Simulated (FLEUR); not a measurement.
# HfTe2 (P-3m1) in FLEUR: notebook

The runs below take HfTe2 through single point, with PBE, revPBE.

Program: FLEUR MaX-R8.1 (later development tree). These are calculated values, not measurements. Logs are shortened: lines on timing, memory, paths and dates and some standing lists are left out, and cuts for length are marked.

## (1) The undisturbed crystal

The structure is trigonal, space group P-3m1 (No. 164). The conventional cell has a = 3.992 Å, b = 3.992 Å, c = 7.032 Å, α = 90.00°, β = 90.00°, γ = 120.00°. Around Hf (site symmetry -3m) lie 6 Te at 2.89 Å. Around Te (site symmetry 3m) lie 3 Hf at 2.89 Å.

The cell is a database's computed one.

## (2) Single point, PBE (cell strained at random at fixed volume)

inp.xml

```xml
<?xml version="1.0" encoding="UTF-8" standalone="no"?>
<fleurInput fleurInputVersion="0.39">
   <comment>
      HfTe2                                                                                               
   </comment>
   <calculationSetup>
      <cutoffs Kmax="3.8" Gmax="11.8" GmaxXC="11.8" numbands="0"/>
      <scfLoop itmax="60" minDistance="0.00001" maxIterBroyd="15" imix="Anderson" alpha="0.05" precondParam="0.0" spinf="2.0" sdNocoIR="T"/>
      <coreElectrons ctail="T" frcor="F" kcrel="0" coretail_lmax="0"/>
      <xcFunctional name="pbe" relativisticCorrections="F"/>
      <magnetism jspins="1"/>
      <soc l_soc="F" theta="0.0" phi="0.0" spav="F"/>
      <expertModes spex="0" secvar="F"/>
      <geometryOptimization l_f="F" forcealpha="1.0" forcemix="BFGS" epsdisp="0.00001" epsforce="0.00001"/>
      <ldaU l_linMix="F" mixParam="0.05" spinf="1.0"/>
   </calculationSetup>
   <cell>
      <bzIntegration valenceElectrons="70.0" mode="hist" fermiSmearingEnergy="0.00183747">
         <kPointListSelection listName="default-1"/>
         <!-- k-points included here -->
         <xi:include xmlns:xi="http://www.w3.org/2001/XInclude" href="kpts.xml"> </xi:include>
      </bzIntegration>
      <!-- symmetry operations included here -->
      <xi:include xmlns:xi="http://www.w3.org/2001/XInclude" href="sym.xml"> </xi:include>
      <bulkLattice scale="1.0">
         <bravaisMatrix>
            <row-1>    7.5158244119374933    -0.0149779692635796     0.0168185625089400</row-1>
            <row-2>   -3.7708823412249388     6.6380617448697903    -0.0257116136513076</row-2>
            <row-3>    0.0296252364553542    -0.0351923696184258    13.1454602665802387</row-3>
         </bravaisMatrix>
      </bulkLattice>
   </cell>
[... 17 lines left out ...]
         <mtSphere radius="2.32" gridPoints="767" logIncrement="0.017"/>
         <atomicCutoffs lmax="9" lnonsphr="7"/>
         <electronConfig flipSpins="F">
            <coreConfig>(1s1/2) (2s1/2) (2p1/2) (2p3/2) (3s1/2) (3p1/2) (3p3/2) (4s1/2) (3d3/2) (3d5/2)</coreConfig>
            <valenceConfig>(4p1/2) (4p3/2) (5s1/2) (4d3/2) (4d5/2) (5p1/2) (5p3/2)</valenceConfig>
            <stateOccupation state="(5p1/2)" spinUp="0.666667" spinDown="0.666667"/>
            <stateOccupation state="(5p3/2)" spinUp="1.333333" spinDown="1.333333"/>
         </electronConfig>
         <energyParameters s="5" p="5" d="5" f="4"/>
         <lo type="SCLO" l="1" n="4" eDeriv="0"/>
         <lo type="SCLO" l="1" n="4" eDeriv="1"/>
         <lo type="SCLO" l="2" n="4" eDeriv="0"/>
         <lo type="SCLO" l="2" n="4" eDeriv="1"/>
         <lo type="SCLO" l="0" n="5" eDeriv="2"/>
         <lo type="SCLO" l="3" n="4" eDeriv="2"/>
      </species>
   </atomSpecies>
   <atomGroups>
      <atomGroup species="Hafnium (Hf)">
         <relPos label="                   1">.0000000000 .0000000000 .0000000000</relPos>
         <force calculate="T" relaxXYZ="TTT"/>
      </atomGroup>
      <atomGroup species="Tellurium (Te)">
         <relPos label="                   2">-1.000/3.000 1.000/3.000 -.2473006500</relPos>
         <relPos label="                   3">1.000/3.000 -1.000/3.000 .2473006500</relPos>
         <force calculate="T" relaxXYZ="TTT"/>
      </atomGroup>
   </atomGroups>
   <output dos="F" band="F" slice="F">
      <checks vchk="F" cdinf="F"/>
      <bandDOS minEnergy="-.5*Htr" maxEnergy="0.5*Htr" sigma="0.015" storeEVData="T"/>
      <vacuumDOS vacdos="F" integ="F" star="F" nstars="0" locx1="0.0" locy1="0.0" locx2="0.0" locy2="0.0" nstm="0" tworkf="0.0"/>
      <unfoldingBand unfoldBand="F" supercellX="1" supercellY="1" supercellZ="1"/>
      <plotting iplot="0" polar="F">
         <plot TwoD="T" vec1="  1.0  0.0  0.0" vec2="  0.0  1.0  0.0" vec3="  0.0  0.0  1.0" zero="  0.0  0.0  0.0" file="plot"/>
      </plotting>
      <chargeDensitySlicing numkpt="0" minEigenval="0.0" maxEigenval="0.0" nnne="0" pallst="F"/>
      <specialOutput eonly="F"/>
      <moessbauerParams electricFieldGradient="T" isomerShift="T" coreHyperfine="T" valenceHyperfine="T"/>
      <magneticCircularDichroism mcd="F" energyLo="-10.0" energyUp="0.0"/>
   </output>
  <!-- We include the file relax.xml here to enable relaxations (see documentation) -->
  <xi:include xmlns:xi="http://www.w3.org/2001/XInclude" href="relax.xml"> <xi:fallback/> </xi:include>
</fleurInput>
```

crystal.txt

```
HfTe2
&input cartesian=F /
3.9772030000  -0.0079260000  0.0089000000
-1.9954650000  3.5127110000  -0.0136060000
0.0156770000  -0.0186230000  6.9562780000
1.8897261246
1.0 1.0 1.0

3
72 0.0000000000  0.0000000000  0.0000000000
52 0.6666666667  0.3333333333  0.7526993500
52 0.3333333333  0.6666666667  0.2473006500

&kpt div1=5 div2=5 div3=3 gamma=T /
```

Potentials or basis: all-electron, FLAPW.

Command:

```
inpgen -f crystal.txt -profile fastHighL
# inp.xml edited to the form shown
fleur_MPI
```

What it wrote:

```text
Welcome to FLEUR        (www.flapw.de)
      MaX-Release 8.1          (www.max-centre.eu)

 ========== k-point set info ==========
 Selected k-point list: default-1
 k-point list type: mesh
 5 x 5 x 3
 Number of k points: 38

 ------------Calculation Setup---------------------------
 Number of MPI-tasks      :            1
 Number of PE/node        :            1
 Number of OMP-threads    :            1
 Most efficient MPI parallelization for:
           1           2          19          38
 Additional eigenvalue parallelization possible
 Number of basis functions:          743
 Approximate size of matrices (H+S) per k-point:         0.008 GB
 --------------------------------------------------------
 Iteration:     1   Distance:       7.15723744 me/bohr^3
 Iteration:     2   Distance:       6.54207706 me/bohr^3
 Iteration:     3   Distance:       3.74424641 me/bohr^3
 Iteration:     4   Distance:       2.47200572 me/bohr^3
 Iteration:     5   Distance:       1.43029620 me/bohr^3
 Iteration:     6   Distance:       0.87149307 me/bohr^3
 Iteration:     7   Distance:       0.73593232 me/bohr^3
 Iteration:     8   Distance:       0.25019058 me/bohr^3
 Iteration:     9   Distance:       0.25452090 me/bohr^3
 Iteration:    10   Distance:       0.04782553 me/bohr^3
 Iteration:    11   Distance:       0.01009445 me/bohr^3
 Iteration:    12   Distance:       0.00698426 me/bohr^3
 Iteration:    13   Distance:       0.00159040 me/bohr^3
 Iteration:    14   Distance:       0.00101547 me/bohr^3
 Iteration:    15   Distance:       0.00026697 me/bohr^3
 Iteration:    16   Distance:       0.00023097 me/bohr^3
 Iteration:    17   Distance:       0.00015237 me/bohr^3
 Iteration:    18   Distance:       0.00006437 me/bohr^3
 Iteration:    19   Distance:       0.00001041 me/bohr^3
 Iteration:    20   Distance:       0.00000740 me/bohr^3

 ********************************************************************
 Run finished successfully
 Stop message:
   all done
 ********************************************************************
```

Wall time 2.6 min (1 thread of Intel Xeon Platinum 8488C (Sapphire Rapids), shared host); peak memory 0.16 GiB.

What came out:

```yaml
Free_energy: -780738.2873 eV
Band_gap_on_the_k_mesh: none (metal or under the smearing width)
Valence_electrons_inside_the_program's_atomic_spheres: Hf 23.90; Te 19.15 (radii Hf 2.66, Te 2.32 bohr)
```

Levels at points of the mesh, in eV from the Fermi level:
| k point | band 32 | band 33 | band 34 | band 35 | band 36 | band 37 | band 38 | band 39 |
| --- | --- | --- | --- | --- | --- | --- | --- | --- |
| (0.00, 0.00, 0.00) | -2.27 | -0.20 | 0.13 | 0.24 | 0.74 | 0.85 | 0.87 | 3.89 |

Core levels (eV from the Fermi level):
```tsv
atom	levels
1 Hf	1s1/2 -65198.0, 2s1/2 -11139.8, 2p1/2 -10638.1, 2p3/2 -9446.2, 3s1/2 -2535.3, 3p1/2 -2313.1, 3p3/2 -2057.6, 4s1/2 -507.7, 3d3/2 -1682.1, 3d5/2 -1626.4, 4p1/2 -416.8, 4p3/2 -358.3, 4d3/2 -208.9, 4d5/2 -198.2
2 Te	1s1/2 -31602.5, 2s1/2 -4840.5, 2p1/2 -4534.8, 2p3/2 -4260.3, 3s1/2 -959.3, 3p1/2 -833.6, 3p3/2 -782.4, 4s1/2 -159.1, 3d3/2 -560.8, 3d5/2 -550.1
3 Te	1s1/2 -31602.5, 2s1/2 -4840.5, 2p1/2 -4534.8, 2p3/2 -4260.3, 3s1/2 -959.3, 3p1/2 -833.6, 3p3/2 -782.4, 4s1/2 -159.1, 3d3/2 -560.8, 3d5/2 -550.1
```

Caveat: the k mesh is coarse (spacing up to 0.36 Å⁻¹), so the values aren't converged. The run has no spin-orbit coupling, so splittings on Hf, Te are missing.

## (3) Single point, revPBE, spin-orbit coupling, no magnetisation (volume scaled by 1.15)

Changes to inp.xml since step 2:

```diff
@@ -6,8 +6,8 @@
    <calculationSetup>
-      <cutoffs Kmax="3.8" Gmax="11.8" GmaxXC="11.8" numbands="0"/>
+      <cutoffs Kmax="4.5" Gmax="22.5" GmaxXC="22.5" numbands="150"/>
       <scfLoop itmax="60" minDistance="0.00001" maxIterBroyd="15" imix="Anderson" alpha="0.05" precondParam="0.0" spinf="2.0" sdNocoIR="T"/>
       <coreElectrons ctail="T" frcor="F" kcrel="0" coretail_lmax="0"/>
-      <xcFunctional name="pbe" relativisticCorrections="F"/>
+      <xcFunctional name="rpbe" relativisticCorrections="F"/>
       <magnetism jspins="1"/>
-      <soc l_soc="F" theta="0.0" phi="0.0" spav="F"/>
+      <soc l_soc="T" theta="0.0" phi="0.0" spav="F"/>
       <expertModes spex="0" secvar="F"/>
@@ -17,3 +17,3 @@
    <cell>
-      <bzIntegration valenceElectrons="70.0" mode="hist" fermiSmearingEnergy="0.00183747">
+      <bzIntegration valenceElectrons="70.0" mode="hist" fermiSmearingEnergy="0.00073499">
          <kPointListSelection listName="default-1"/>
@@ -26,5 +26,5 @@
          <bravaisMatrix>
-            <row-1>    7.5158244119374933    -0.0149779692635796     0.0168185625089400</row-1>
-            <row-2>   -3.7708823412249388     6.6380617448697903    -0.0257116136513076</row-2>
-            <row-3>    0.0296252364553542    -0.0351923696184258    13.1454602665802387</row-3>
+            <row-1>    7.9043387458151146     0.0000000000000000     0.0000000000000000</row-1>
+            <row-2>   -3.9521693730965302     6.8453581541601967     0.0000000000000000</row-2>
+            <row-3>    0.0000000000000000     0.0000000000000000    13.9229974259984850</row-3>
          </bravaisMatrix>
@@ -35,3 +35,3 @@
          <mtSphere radius="2.66" gridPoints="879" logIncrement="0.015"/>
-         <atomicCutoffs lmax="11" lnonsphr="8"/>
+         <atomicCutoffs lmax="10" lnonsphr="8"/>
          <electronConfig flipSpins="F">
@@ -49,3 +49,3 @@
       <species name="Tellurium (Te)" element="Te" atomicNumber="52">
-         <mtSphere radius="2.32" gridPoints="767" logIncrement="0.017"/>
+         <mtSphere radius="2.44" gridPoints="807" logIncrement="0.016"/>
          <atomicCutoffs lmax="9" lnonsphr="7"/>
```

crystal.txt

```
HfTe2
&input cartesian=F /
4.1827959316  0.0000000000  0.0000000000
-2.0913979659  3.6224075357  0.0000000000
0.0000000000  0.0000000000  7.3677329454
1.8897261246
1.0 1.0 1.0

3
72 0.0000000000  0.0000000000  0.0000000000
52 0.6666666667  0.3333333333  0.7526993500
52 0.3333333333  0.6666666667  0.2473006500

&soc 0.0 0.0 /
&kpt div1=5 div2=5 div3=3 gamma=T /
```

Potentials or basis: all-electron, FLAPW.

Command:

```
inpgen -f crystal.txt -profile moderate
# inp.xml edited to the form shown
fleur_MPI
```

What it wrote:

```text
Welcome to FLEUR        (www.flapw.de)
      MaX-Release 8.1          (www.max-centre.eu)

 ========== k-point set info ==========
 Selected k-point list: default-1
 k-point list type: mesh
 5 x 5 x 3
 Number of k points: 14

 ------------Calculation Setup---------------------------
 Number of MPI-tasks      :            1
 Number of PE/node        :            1
 Number of OMP-threads    :            1
 Most efficient MPI parallelization for:
           1           2           7          14
 Additional eigenvalue parallelization possible
 Number of basis functions:         1304
 Approximate size of matrices (H+S) per k-point:         0.025 GB
 --------------------------------------------------------
 Iteration:     1   Distance:       6.98496032 me/bohr^3
 Iteration:     2   Distance:       6.31472600 me/bohr^3
 Iteration:     3   Distance:       3.94620744 me/bohr^3
 Iteration:     4   Distance:       3.45292048 me/bohr^3
 Iteration:     5   Distance:       1.56151254 me/bohr^3
 Iteration:     6   Distance:       1.11047177 me/bohr^3
 Iteration:     7   Distance:       0.89008047 me/bohr^3
 Iteration:     8   Distance:       0.27818253 me/bohr^3
 Iteration:     9   Distance:       0.25247168 me/bohr^3
 Iteration:    10   Distance:       0.04687355 me/bohr^3
 Iteration:    11   Distance:       0.02318136 me/bohr^3
 Iteration:    12   Distance:       0.00973930 me/bohr^3
 Iteration:    13   Distance:       0.00152886 me/bohr^3
 Iteration:    14   Distance:       0.00143683 me/bohr^3
 Iteration:    15   Distance:       0.00023611 me/bohr^3
 Iteration:    16   Distance:       0.00021631 me/bohr^3
 Iteration:    17   Distance:       0.00015394 me/bohr^3
 Iteration:    18   Distance:       0.00005066 me/bohr^3
 Iteration:    19   Distance:       0.00002864 me/bohr^3
 Iteration:    20   Distance:       0.00002031 me/bohr^3
 Iteration:    21   Distance:       0.00000789 me/bohr^3

 ********************************************************************
 Run finished successfully
 Stop message:
   all done
 ********************************************************************
```

Run time: 6.1 min. Hardware: 1 thread of Intel Xeon Platinum 8488C (Sapphire Rapids), shared host; peak memory 0.29 GiB.

Results:

* Free energy: -780760.8268 eV
* Band gap on the k mesh: none (metal or under the smearing width)
* Valence electrons inside the program's atomic spheres: Hf 23.68; Te 19.48 (radii Hf 2.66, Te 2.44 bohr)

Core levels (eV from the Fermi level):
| atom | levels |
| --- | --- |
| 1 Hf | 1s1/2 -65200.4, 2s1/2 -11140.9, 2p1/2 -10638.6, 2p3/2 -9446.7, 3s1/2 -2536.1, 3p1/2 -2313.8, 3p3/2 -2058.3, 4s1/2 -508.5, 3d3/2 -1682.8, 3d5/2 -1627.1, 4p1/2 -417.5, 4p3/2 -359.0, 4d3/2 -209.6, 4d5/2 -198.9 |
| 2 Te | 1s1/2 -31603.7, 2s1/2 -4840.7, 2p1/2 -4534.6, 2p3/2 -4260.1, 3s1/2 -959.4, 3p1/2 -833.6, 3p3/2 -782.4, 4s1/2 -159.2, 3d3/2 -560.8, 3d5/2 -550.1 |
| 3 Te | 1s1/2 -31603.7, 2s1/2 -4840.7, 2p1/2 -4534.6, 2p3/2 -4260.1, 3s1/2 -959.4, 3p1/2 -833.6, 3p3/2 -782.4, 4s1/2 -159.2, 3d3/2 -560.8, 3d5/2 -550.1 |

Caveat: spin-orbit coupling is added in second variation on a limited number of bands.
